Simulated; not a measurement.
HfTe2:

```
Hf Te
1.0
     3.99240    0.00000    0.00000
    -1.99620    3.45752    0.00000
     0.00000    0.00000    7.03236
Hf Te
1 2
Cartesian
  0.0000 0.0000 0.0000
  1.9962 1.1525 5.2933
  0.0000 2.3050 1.7391
```

The cell is a database's computed one.

* Program: an electronic-structure code
* Task: relaxation of cell and atoms
* Functional: BLYP
* Potentials or basis: built-in PAW
* Cutoff: 420 eV (not typed: the program's choice for these potentials)
* k mesh: 8 × 8 × 4
* Occupations: fermi-dirac, width 0.05 eV
* Spin: no spin polarisation

At the start: volume 32.36 Å³/atom.

Task: How do energy, volume and symmetry change on relaxing?

Result: It ends after 20 steps and the volume is 49.19 Å³/atom (+52.0 %); space group P-3m1 (No. 164, to 0.05 Å).

The path:
```csv
step,energy change (eV),largest force (eV/Å),volume (Å³)
1,0.0000,0.3750,97.07
2,-0.0798,0.3390,111.39
3,-0.1066,0.1038,111.90
4,-0.1166,0.0388,111.59
5,-0.1219,0.0160,113.89
6,-0.1249,0.0183,118.20
7,-0.1251,0.0098,117.88
8,-0.1314,0.0110,117.88
9,-0.1350,0.0040,120.87
10,-0.1396,0.0329,125.88
11,-0.1425,0.0033,130.61
12,-0.1427,0.0018,132.57
13,-0.1427,0.0027,133.02
14,-0.1460,0.0025,133.02
15,-0.1473,0.0010,135.83
16,-0.1488,0.0318,140.84
17,-0.1499,0.0033,145.69
18,-0.1498,0.0064,147.17
19,-0.1498,0.0017,147.58
20,-0.1520,0.0015,147.58
```

Final structure:
```
Hf Te
1.0
     4.12104    0.00000    0.00000
    -2.06052    3.56893    0.00000
     0.00000    0.00000   10.03441
Hf Te
1 2
Direct
  0.00000 0.00000 0.00000
  0.66667 0.33333 0.82689
  0.33333 0.66667 0.17311
```

Caveat: the volume moved by over 15 %; the plane-wave basis is chosen anew once the cell has moved, so the energies of steps on either side of that aren't comparable; this functional lacks dispersion, which binds the layers, so the pressure and a relaxed spacing across them are unreliable, and here the layers came unbound; the PAW data sets come from PBE, with cores solved anew for the run's functional, which leaves a small shift of forces and pressure.

The BLYP cell relaxation behind this (3 atoms in its input) took 2.2 min of wall time on 2 threads of Intel Xeon at 2.7 GHz, with a peak memory of 0.56 GiB. Command: `dft run input.yaml --threads 2 --pin off --max-ram 5632MiB --backend cpu --events-out ev --progress --plain --runs-dir out`. The host was shared with other jobs. The program was a development build.
